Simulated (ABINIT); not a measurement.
# CuAu3 (Pm-3m) in ABINIT: reference runs

Reference runs on CuAu3: the cell as given and a disturbed copy.

Everything below comes from runs of ABINIT 10.8.3 (patched build). Logs are shortened: lines on timing, memory, paths and dates and some standing lists are left out, and cuts for length are marked. The log counts tension as positive stress, the text compression.

## Step 1: Starting point

Symmetry: Pm-3m, No. 221, cubic system. Conventional cell: a = 3.980 Å, b = 3.980 Å, c = 3.980 Å, α = 90.00°, β = 90.00°, γ = 90.00°. Au (site symmetry 4/mmm) is surrounded by 8 Au at 2.81 Å and 4 Cu at 2.81 Å. Cu (site symmetry m-3m) is surrounded by 12 Au at 2.81 Å.

## Step 2: Single point, PBE

Contents of run.abi:

```
# Pseudopotentials
pp_dirpath "./"
pseudos "Au.GGA_PBE-JTH.xml, Cu.GGA_PBE-JTH.xml"

# Structure
acell 7.521109976 7.521109976 7.521109976
rprim
     1.0000000000     0.0000000000     0.0000000000
     0.0000000000     1.0000000000     0.0000000000
     0.0000000000     0.0000000000     1.0000000000
ntypat 2
znucl 79 29
natom 4
typat 1 1 1 2
xred
     0.5000000000     0.5000000000     0.0000000000
     0.5000000000     0.0000000000     0.5000000000
     0.0000000000     0.5000000000     0.5000000000
     0.0000000000     0.0000000000     0.0000000000

# Plane-wave basis
ecut 26.0
pawecutdg 48.0
pawxcdev 0

# k points
kptopt 1
ngkpt 7 7 7
nshiftk 1
shiftk 0.0 0.0 0.0

# Exchange and correlation
ixc 11

# Bands and occupations
nband 32
occopt 3
tsmear 0.05 eV

# SCF cycle
nstep 100
tolvrs 1.0e-9

# Output
iomode 3
prtwf 0
prteig 0
prtebands 0
enunit 1
prtden 1
prtvha 1
prtvclmb 1
prtpot 1
```

Potentials or basis: JTH PAW PBE v2.0.

Command:

```
$ abinit run.abi > log 2>&1
```

run.abo:

```text
.Version 10.8.3 of ABINIT
 Symmetries : space group Pm -3 m (#221); Bravais cP (primitive cubic)
================================================================================
 Values of the parameters that define the memory need of the present run
     intxc =       0    ionmov =       0      iscf =      17    lmnmax =      18
     lnmax =       6     mgfft =      36  mpssoang =       3    mqgrid =    3001
     natom =       4  nloc_mem =       2    nspden =       1   nspinor =       1
    nsppol =       1      nsym =      48    n1xccc =       1    ntypat =       2
    occopt =       3   xclevel =       2
       mpw =        2718          nfft =       46656          nkpt =          20
 PAW method is used; the additional fine FFT grid is defined by:
   mgfftf=        48    nfftf =    110592
================================================================================
================================================================================

--------------------------------------------------------------------------------
------------- Echo of variables that govern the present computation ------------
--------------------------------------------------------------------------------
 -outvars: echo values of preprocessed input variables --------
            acell      7.5211099760E+00  7.5211099760E+00  7.5211099760E+00 Bohr
              amu      1.96966540E+02  6.35460000E+01
             ecut      2.60000000E+01 Hartree
           enunit           1
              ixc          11
         kptrlatt        7    0    0      0    7    0      0    0    7
          kptrlen      5.26477698E+01
            natom           4
            nband          32
            ngfft          36      36      36
          ngfftdg          48      48      48
             nkpt          20
            nstep         100
             nsym          48
           ntypat           2
           occopt           3
        pawecutdg      4.80000000E+01 Hartree
         pawxcdev           0
        prtebands           0
           prteig           0
           prtpot           1
         prtvclmb           1
           prtvha           1
            prtwf           0
          spgroup         221
           tolvrs      1.00000000E-09
           tsmear      1.83746611E-03 Hartree
            typat      1  1  1  2
           useylm           1
           xangst      1.9899999986E+00  1.9899999986E+00  0.0000000000E+00
                       1.9899999986E+00  0.0000000000E+00  1.9899999986E+00
                       0.0000000000E+00  1.9899999986E+00  1.9899999986E+00
                       0.0000000000E+00  0.0000000000E+00  0.0000000000E+00
            xcart      3.7605549880E+00  3.7605549880E+00  0.0000000000E+00
                       3.7605549880E+00  0.0000000000E+00  3.7605549880E+00
                       0.0000000000E+00  3.7605549880E+00  3.7605549880E+00
[... 165 lines left out ...]
    2     -0.00000000000000    -0.00000000000000    -0.00000000000000
    3     -0.00000000000000    -0.00000000000000    -0.00000000000000
    4     -0.00000000000000    -0.00000000000000    -0.00000000000000
 frms,max,avg= 0.0000000E+00 0.0000000E+00   0.000E+00  0.000E+00  0.000E+00 h/b

 cartesian forces (eV/Angstrom) at end:
    1     -0.00000000000000    -0.00000000000000    -0.00000000000000
    2     -0.00000000000000    -0.00000000000000    -0.00000000000000
    3     -0.00000000000000    -0.00000000000000    -0.00000000000000
    4     -0.00000000000000    -0.00000000000000    -0.00000000000000
 frms,max,avg= 0.0000000E+00 0.0000000E+00   0.000E+00  0.000E+00  0.000E+00 e/A
 length scales=  7.521109976000  7.521109976000  7.521109976000 bohr
              =  3.979999997294  3.979999997294  3.979999997294 angstroms
 Fermi (or HOMO) energy (eV) =   7.67234   Average Vxc (eV)= -11.82649
 Eigenvalues (   eV  ) for nkpt=  20  k points:
 kpt#   1, nband= 32, wtk=  0.00292, kpt=  0.0000  0.0000  0.0000 (reduced coord)
-104.34002  -61.73282  -61.73282  -61.73282   -2.20952    0.21521    1.04390    1.04390
   1.04390    1.16383    1.16383    3.58217    3.58217    3.58217    4.83648    4.83648
   5.78700    6.06924    6.06924    6.16284    6.16284    6.16284    6.27870    6.27870
   6.27870    8.76067    8.76067    8.76067   13.69291   13.69291   14.51118   17.67982
 prteigrs : prtvol=0 or 1, do not print more k-points.

--- !EnergyTerms
iteration_state     : {dtset: 1, }
comment             : Components of total free energy in Hartree
kinetic             :  3.87418282555657E+01
hartree             :  6.67425929438893E+01
xc                  : -1.17879025927792E+01
Ewald energy        : -2.13239536307629E+02
psp_core            :  1.74554624270367E+01
local_psp           : -1.73064801307267E+02
PAW spherical_terms : -2.52787744182245E+01
internal            : -3.00431130999409E+02
'-kT*entropy'       : -4.83016913256990E-04
total_energy        : -3.00431614016322E+02
total_energy_eV     : -8.17516068950162E+03
...

--- !EnergyTermsDC
iteration_state     : {dtset: 1, }
comment             : '"Double-counting" decomposition of free energy'
band_energy         : -1.52536655843355E+01
Ewald energy        : -2.13239536307629E+02
psp_core            :  1.74554624270367E+01
xc_dc               : -6.42426916282858E+01
PAW spherical_terms : -2.51507290861818E+01
internal            : -3.00431160179396E+02
'-kT*entropy'       : -4.83016913256990E-04
total_energy_dc     : -3.00431643196309E+02
total_energy_dc_eV  : -8.17516148352952E+03
...

--- !EnergyTermsWithPAWCore
iteration_state     : {dtset: 1, }
comment             : 'Components of total free energy, including PAW core contributions'
Total energy        : -5.86909544254354E+04
Total energy DC     : -5.86909544546154E+04
Total energy (eV)   : -1.59706223001579E+06
Total energy DC (eV): -1.59706223080982E+06
...

 Cartesian components of stress tensor (hartree/bohr^3)
  sigma(1 1)= -2.73101036E-04  sigma(3 2)=  0.00000000E+00
  sigma(2 2)= -2.73101036E-04  sigma(3 1)=  0.00000000E+00
  sigma(3 3)= -2.73101036E-04  sigma(2 1)=  0.00000000E+00

-Cartesian components of stress tensor (GPa)         [Pressure=  8.0349E+00 GPa]
- sigma(1 1)= -8.03490988E+00  sigma(3 2)=  0.00000000E+00
- sigma(2 2)= -8.03490988E+00  sigma(3 1)=  0.00000000E+00
- sigma(3 3)= -8.03490988E+00  sigma(2 1)=  0.00000000E+00

== END DATASET(S) ==============================================================
================================================================================

 -outvars: echo values of variables after computation  --------
            acell      7.5211099760E+00  7.5211099760E+00  7.5211099760E+00 Bohr
           etotal     -3.0043164320E+02
            fcart     -0.0000000000E+00 -0.0000000000E+00 -0.0000000000E+00
                      -0.0000000000E+00 -0.0000000000E+00 -0.0000000000E+00
                      -0.0000000000E+00 -0.0000000000E+00 -0.0000000000E+00
                      -0.0000000000E+00 -0.0000000000E+00 -0.0000000000E+00
           strten     -2.7310103578E-04 -2.7310103578E-04 -2.7310103578E-04
                       0.0000000000E+00  0.0000000000E+00  0.0000000000E+00
           xangst      1.9899999986E+00  1.9899999986E+00  0.0000000000E+00
                       1.9899999986E+00  0.0000000000E+00  1.9899999986E+00
                       0.0000000000E+00  1.9899999986E+00  1.9899999986E+00
                       0.0000000000E+00  0.0000000000E+00  0.0000000000E+00
             xred      5.0000000000E-01  5.0000000000E-01  0.0000000000E+00
                       5.0000000000E-01  0.0000000000E+00  5.0000000000E-01
                       0.0000000000E+00  5.0000000000E-01  5.0000000000E-01
                       0.0000000000E+00  0.0000000000E+00  0.0000000000E+00
 Calculation completed.
```

Wall time 2.1 min (1 thread of Arm Neoverse V1, shared host); peak memory 0.19 GiB.

Results:

| Property | Result |
| --- | --- |
| Free energy | -8175.1615 eV |
| Pressure | 8.0 GPa |
| Band gap on the k mesh | none (metal or under the smearing width) |
| Valence electrons inside the program's atomic spheres | Au 9.53; Cu 17.31 |

Levels at points of the mesh, in eV from the Fermi level:
```csv
k point,band 22,band 23,band 24,band 25,band 26,band 27,band 28,band 29,band 30,band 31
"(0.00, 0.00, 0.00)",-1.51,-1.39,-1.39,-1.39,1.09,1.09,1.09,6.02,6.02,6.84
```

Spin-orbit coupling is left out, which matters for the levels of Au.

## Step 3: Single point, PBE (atoms moved at random, drawn with an rms of 0.05 Å)

Contents of run.abi:

```
# Pseudopotentials
pp_dirpath "./"
pseudos "Au.GGA_PBE-JTH.xml, Cu.GGA_PBE-JTH.xml"

# Structure
acell 3.98 3.98 3.98 Angstrom
rprim
     1.0000000000     0.0000000000     0.0000000000
     0.0000000000     1.0000000000     0.0000000000
     0.0000000000     0.0000000000     1.0000000000
ntypat 2
znucl 79 29
natom 4
typat 1 1 1 2
xred
     0.5220100000     0.4998260000    -0.0032870000
     0.4913490000    -0.0066040000     0.4921100000
     0.0048820000     0.4965450000     0.4838950000
     0.0010370000     0.0045990000     0.0083420000
chkprim 0
chksymtnons 0
tolsym 1.0e-6

# Plane-wave basis
ecut 707.496042 eV
pawecutdg 48.0
pawxcdev 0

# k points
kptopt 1
ngkpt 7 7 7
nshiftk 1
shiftk 0.0 0.0 0.0

# Exchange and correlation
ixc 11

# Bands and occupations
nband 32
occopt 3
tsmear 0.05 eV

# SCF cycle
nstep 100
tolvrs 1.0e-9

# Output
iomode 3
prtwf 0
prtden 0
prteig 0
prtebands 0
```

Potentials or basis: JTH PAW PBE v2.0.

Command:

```
$ abinit run.abi > log 2>&1
```

run.abo:

```text
.Version 10.8.3 of ABINIT
 Symmetries : space group P1 (#  1); Bravais aP (primitive triclinic)
================================================================================
 Values of the parameters that define the memory need of the present run
     intxc =       0    ionmov =       0      iscf =      17    lmnmax =      18
     lnmax =       6     mgfft =      36  mpssoang =       3    mqgrid =    3001
     natom =       4  nloc_mem =       2    nspden =       1   nspinor =       1
    nsppol =       1      nsym =       1    n1xccc =       1    ntypat =       2
    occopt =       3   xclevel =       2
       mpw =        2718          nfft =       46656          nkpt =         172
 PAW method is used; the additional fine FFT grid is defined by:
   mgfftf=        48    nfftf =    110592
================================================================================
================================================================================

--------------------------------------------------------------------------------
------------- Echo of variables that govern the present computation ------------
--------------------------------------------------------------------------------
 -outvars: echo values of preprocessed input variables --------
            acell      7.5211099811E+00  7.5211099811E+00  7.5211099811E+00 Bohr
              amu      1.96966540E+02  6.35460000E+01
          chkprim           0
      chksymtnons           0
             ecut      2.60000000E+01 Hartree
                       outvar_i_n : Printing only first  50 k-points.
              ixc          11
                       outvar_i_n : Printing only first  50 k-points.
         kptrlatt        7    0    0      0    7    0      0    0    7
          kptrlen      5.26477699E+01
            natom           4
            nband          32
            ngfft          36      36      36
          ngfftdg          48      48      48
             nkpt         172
            nstep         100
             nsym           1
           ntypat           2
                       prtocc : prtvol=0, do not print more k-points.
           occopt           3
        pawecutdg      4.80000000E+01 Hartree
         pawxcdev           0
           prtden           0
        prtebands           0
           prteig           0
            prtwf           0
[... 207 lines left out ...]
      occupation numbers for kpt#   1
   2.00000    2.00000    2.00000    2.00000    2.00000    2.00000    2.00000    2.00000
   2.00000    2.00000    2.00000    2.00000    2.00000    2.00000    2.00000    2.00000
   2.00000    2.00000    2.00000    2.00000    2.00000    2.00000    2.00000    2.00000
   2.00000    0.00000    0.00000    0.00000    0.00000    0.00000    0.00000    0.00000
 prteigrs : prtvol=0 or 1, do not print more k-points.

--- !EnergyTerms
iteration_state     : {dtset: 1, }
comment             : Components of total free energy in Hartree
kinetic             :  3.87507290401971E+01
hartree             :  6.69019285432286E+01
xc                  : -1.17914877099413E+01
Ewald energy        : -2.13068864163127E+02
psp_core            :  1.74554623914371E+01
local_psp           : -1.73399025201886E+02
PAW spherical_terms : -2.52779630703798E+01
internal            : -3.00429220170471E+02
'-kT*entropy'       : -4.82091296482880E-04
total_energy        : -3.00429702261767E+02
total_energy_eV     : -8.17510866801002E+03
...

--- !EnergyTermsDC
iteration_state     : {dtset: 1, }
comment             : '"Double-counting" decomposition of free energy'
band_energy         : -1.52642415945789E+01
Ewald energy        : -2.13068864163127E+02
psp_core            :  1.74554623914371E+01
xc_dc               : -6.44009890177117E+01
PAW spherical_terms : -2.51506236221172E+01
internal            : -3.00429256006097E+02
'-kT*entropy'       : -4.82091296482880E-04
total_energy_dc     : -3.00429738097394E+02
total_energy_dc_eV  : -8.17510964314710E+03
...

--- !EnergyTermsWithPAWCore
iteration_state     : {dtset: 1, }
comment             : 'Components of total free energy, including PAW core contributions'
Total energy        : -5.86909525136809E+04
Total energy DC     : -5.86909525495165E+04
Total energy (eV)   : -1.59706217799430E+06
Total energy DC (eV): -1.59706217896944E+06
...

 Cartesian components of stress tensor (hartree/bohr^3)
  sigma(1 1)= -2.95700839E-04  sigma(3 2)= -4.76680186E-06
  sigma(2 2)= -2.95418352E-04  sigma(3 1)= -1.64068559E-05
  sigma(3 3)= -2.95148283E-04  sigma(2 1)=  4.11693281E-06

-Cartesian components of stress tensor (GPa)         [Pressure=  8.6916E+00 GPa]
- sigma(1 1)= -8.69981905E+00  sigma(3 2)= -1.40244153E-01
- sigma(2 2)= -8.69150798E+00  sigma(3 1)= -4.82706365E-01
- sigma(3 3)= -8.68356230E+00  sigma(2 1)=  1.21124345E-01

== END DATASET(S) ==============================================================
================================================================================

 -outvars: echo values of variables after computation  --------
            acell      7.5211099811E+00  7.5211099811E+00  7.5211099811E+00 Bohr
           etotal     -3.0042973810E+02
            fcart     -9.2697073264E-03 -1.9179582903E-03 -9.5958216629E-03
                       5.3480167688E-03  4.2247722021E-03  6.1235693323E-03
                       2.1970169050E-03 -3.8686053212E-04  1.0195817984E-02
                       1.7246736527E-03 -1.9199533797E-03 -6.7235656529E-03
           strten     -2.9570083931E-04 -2.9541835155E-04 -2.9514828345E-04
                      -4.7668018562E-06 -1.6406855884E-05  4.1169328058E-06
           xangst      2.0775998000E+00  1.9893074800E+00 -1.3082260000E-02
                       1.9555690200E+00 -2.6283920000E-02  1.9585978000E+00
                       1.9430360000E-02  1.9762491000E+00  1.9259021000E+00
                       4.1272600000E-03  1.8304020000E-02  3.3201160000E-02
             xred      5.2201000000E-01  4.9982600000E-01 -3.2870000000E-03
                       4.9134900000E-01 -6.6040000000E-03  4.9211000000E-01
                       4.8820000000E-03  4.9654500000E-01  4.8389500000E-01
                       1.0370000000E-03  4.5990000000E-03  8.3420000000E-03
 Calculation completed.
```

Run time: 24 min. Hardware: 1 thread of Arm Neoverse V1, shared host; peak memory 0.49 GiB.

What came out:

```yaml
Free_energy: -8175.1096 eV
Pressure: 8.7 GPa
Largest_force: 0.693 eV/Å
Band_gap_on_the_k_mesh: none (metal or under the smearing width)
Valence_electrons_inside_the_program's_atomic_spheres: Au 9.55; Cu 17.32
```

Forces in eV/Å, atoms in the order of the input:
```
Au  -0.477 -0.099 -0.493
Au   0.275  0.217  0.315
Au   0.113 -0.020  0.524
Cu   0.089 -0.099 -0.346
```

Levels at points of the mesh, in eV from the Fermi level:
| k point | band 23 | band 24 | band 25 | band 26 | band 27 | band 28 | band 29 | band 30 |
| --- | --- | --- | --- | --- | --- | --- | --- | --- |
| (0.00, 0.00, 0.00) | -1.41 | -1.40 | -1.40 | 1.10 | 1.12 | 1.14 | 6.00 | 6.02 |

Spin-orbit coupling is left out, which matters for the levels of Au.
